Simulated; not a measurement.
Runs of the program on CaNi2. Symmetry: Fd-3m, No. 227, cubic system. The conventional cell has a = 7.125 Å, b = 7.125 Å, c = 7.125 Å, α = 90.00°, β = 90.00°, γ = 90.00°. Around Ni (site symmetry -3m) lie 6 Ni at 2.52 Å. Ca (site symmetry -43m) is surrounded by 12 Ni at 2.95 Å and 4 Ca at 3.09 Å. The cell is a database's computed one.

```tsv
task	level	cell	points for each segment of the path	gap on the mesh (eV)	pressure (GPa)	moment (μB)
band structure	revPBE	as given	14	none	5.7	0.00
relaxation of cell and atoms	PBE+D3(BJ)	relaxed	-	-	0.0	0.00
band structure	PBEsol	as given	14	none	-2.5	0.00
band structure	BLYP	as given	14	none	(a)	0.00
```

Alike in all rows: potentials or basis built-in PAW; spin collinear, ferromagnetic start; k mesh 7 × 7 × 7; cutoff (eV) 420; smearing fermi-dirac 0.05 eV.

Q: Estimate the missing entries.

A: (a) 7.0.

Caveats: the starting moments weren't kept; the PAW data sets come from PBE, with cores solved anew for the run's functional, which leaves a small shift of forces and pressure (some runs); the plane-wave basis is chosen anew once the cell has moved, so the energies of steps on either side of that aren't comparable (some runs).

A gap of «none» marks a metal or a gap under the smearing width.

Wall times with 6 atoms in the input: PBE+D3(BJ) cell relaxation, 69 s; BLYP band structure, 78 s; PBEsol band structure, 81 s; revPBE band structure, 82 s. They ran on 2 threads of Intel Xeon at 2.5 GHz (Skylake/Cascade Lake). This isn't a like-for-like benchmark. The hosts were shared, and the program was a development build.
